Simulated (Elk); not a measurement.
# RbCl: a single-point run

The task is a single-point run on RbCl.

Computed with Elk 11.2.3 (patched build) (DFT, LDA (Perdew-Wang), all-electron APW+lo, Dirac cores, scalar-relativistic bands; ground state, unless a step's input says otherwise).

### 1 The system as given

It takes space group Pm-3m (No. 221, cubic). Conventional cell: a = 3.740 Å, b = 3.740 Å, c = 3.740 Å, α = 90.00°, β = 90.00°, γ = 90.00°. Around Rb (site symmetry m-3m) lie 8 Cl at 3.24 Å. Cl (site symmetry m-3m) has 8 Rb at 3.24 Å as nearest neighbours.

Coordinates:

```cif
data_structure
_symmetry_space_group_name_H-M 'Pm-3m'
_symmetry_Int_Tables_number 221
_cell_length_a 3.7400
_cell_length_b 3.7400
_cell_length_c 3.7400
_cell_angle_alpha 90.000
_cell_angle_beta 90.000
_cell_angle_gamma 90.000
_cell_volume 52.31
loop_
_atom_site_label
_atom_site_type_symbol
_atom_site_symmetry_multiplicity
_atom_site_Wyckoff_symbol
_atom_site_fract_x
_atom_site_fract_y
_atom_site_fract_z
_atom_site_occupancy
Rb1 Rb 1 a 0.00000 0.00000 0.00000 1
Cl1 Cl 1 b 0.50000 0.50000 0.50000 1
```

### 2 Input and run

The input, elk.in:

```
tasks
  0

xctype
  3

rgkmax
  7.5

gmaxvr
  14.0

lmaxapw
  9

lmaxo
  7

lmaxi
  2

nrmtscf
  1.5

lradstp
  4

nempty
  5

epspot
  1e-06

epsengy
  0.0001

maxscl
  50

swidth
  0.001

ecutwfc
  40.0

sppath
  './'

avec
  7.06757570610 0.00000000000 0.00000000000
  0.00000000000 7.06757570610 0.00000000000
  0.00000000000 0.00000000000 7.06757570610

atoms
  2
  'Rb.in'
  1
  0.000000000000 0.000000000000 0.000000000000   0.000 0.000 0.000
  'Cl.in'
  1
  0.500000000000 0.500000000000 0.500000000000   0.000 0.000 0.000

ngridk
  8 8 8
```

On the command line:

```sh
$ OMP_NUM_THREADS=1 elk
```

**Question.** How will this run end, and is anything wrong with its input?

The program refused the input before any cycle. Its message: «Error(readinput): invalid block name : ecutwfc  »

A setting was typed under another program's name, or in the wrong section.

The usual advice: remove the key, or give the setting under this program's own name.
